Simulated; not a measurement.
**Does relaxation matter for the field gradients of HgF2 with indium replacing Hg?**

Start: a supercell of HgF2 (fluorite type, Fm-3m) built from a Materials Project structure (computed, not necessarily an observed phase), with all atoms left at the host's positions.

Space group Fm-3m (No. 225); a = 11.1127 Å.

```
site  Wyckoff  site symmetry       x       y       z
  In       4a           m-3m  0.0000  0.0000  0.0000
 Hg2      24d           m.mm  0.2500  0.2500  0.0000
 Hg8       4b           m-3m  0.5000  0.5000  0.5000
  F9      32f            .3m  0.3750  0.3750  0.3750
 F12      32f            .3m  0.8750  0.6250  0.6250
```

One atom of each set is listed; the run and its k-mesh use a cell of 24 atoms with edges of 7.86, 7.86, 7.86 Å.

All values are calculated (DFT, PBE, plane waves and PAW, scalar-relativistic, 420 eV cutoff, Γ-centred 3×3×3 k-points, Fermi–Dirac smearing 0.01 eV, cell charge +1), not measured.

The largest force at the start is 1.3 eV/Å. Relaxing the ions at fixed cell moves them by 0.162 Å at most (atom 12, F) and 0.097 Å rms. End positions:

In (0.0000, 0.0000, 0.0000)
Hg2 (0.2500, 0.2500, 0.0000)
Hg8 (0.5000, 0.5000, 0.5000)
F9 (0.3726, 0.3726, 0.3726)
F12 (0.8834, 0.6166, 0.6166)

```csv
site,moved (Å),first shell before,first shell after,V_zz before (10²¹ V/m²),η before
In,0.000,8 F at 2.41 Å,8 F at 2.24 Å,0.00,–
Hg2,0.000,8 F at 2.41 Å,8 F at 2.39–2.46 Å,-1.84,0.67
F9,0.047,4 Hg at 2.41 Å,4 Hg at 2.39–2.45 Å,-0.43,0.00
F12,0.162,"3 Hg at 2.41 Å, 1 In at 2.41 Å","1 In at 2.24 Å, 3 Hg at 2.46 Å",3.60,0.00
```

Q: What are V_zz and η after the relaxation?

A: 

```tsv
site	V_zz after	η after	change of V_zz
In	0.00	–	0.00
Hg2	-3.10	0.05	-1.26
F9	-0.60	0.00	-0.17
F12	3.73	0.00	+0.13
```

The largest change of V_zz is on Hg2, from -1.84 to -3.10. In per cent, |V_zz| changes by +68 on Hg, +3 on F (all sites that start above 0.5). Where |V_zz| stays above 0.1, η moves most on Hg2, from 0.67 to 0.05. Other sites without a gradient aren't listed.

The defect repeats with the cell of 24 atoms, so it feels its images: sites between two images don't show the values beside a lone defect, and zeros or small values of η there can come from the images' arrangement. A uniform background compensates the cell's charge. Spin–orbit coupling is left out, which by the program's warning shifts gradients at and beside heavy atoms such as Hg by some per cent, and by up to a factor of two.
Before: With a gap of 0.6 eV on this mesh, small gradients can still move by 0.1 × 10²¹ V/m² or more as the k-mesh gets denser. The neighbours have not yet relaxed around the defect (largest force 1.3 eV/Å), so a real crystal will differ.
After: The relaxation keeps the site symmetry m-3m of the start, so the impurity can't leave its site; a start off the site could end lower. With a gap of 1.0 eV on this mesh, small gradients can still move by 0.1 × 10²¹ V/m² or more as the k-mesh gets denser.

Cost: of two timed runs behind this (inputs of 24 atoms), the shorter took 18 s of wall time and the longer 46 s, on one thread of AMD EPYC 9R14 (Zen 4). Launch command: `dft run input.yaml --threads 1 --pin off --max-ram 3072MiB --backend cpu --events-out ev --progress --plain --runs-dir out`. The machines were shared, so the times are rough. The program was a development build.
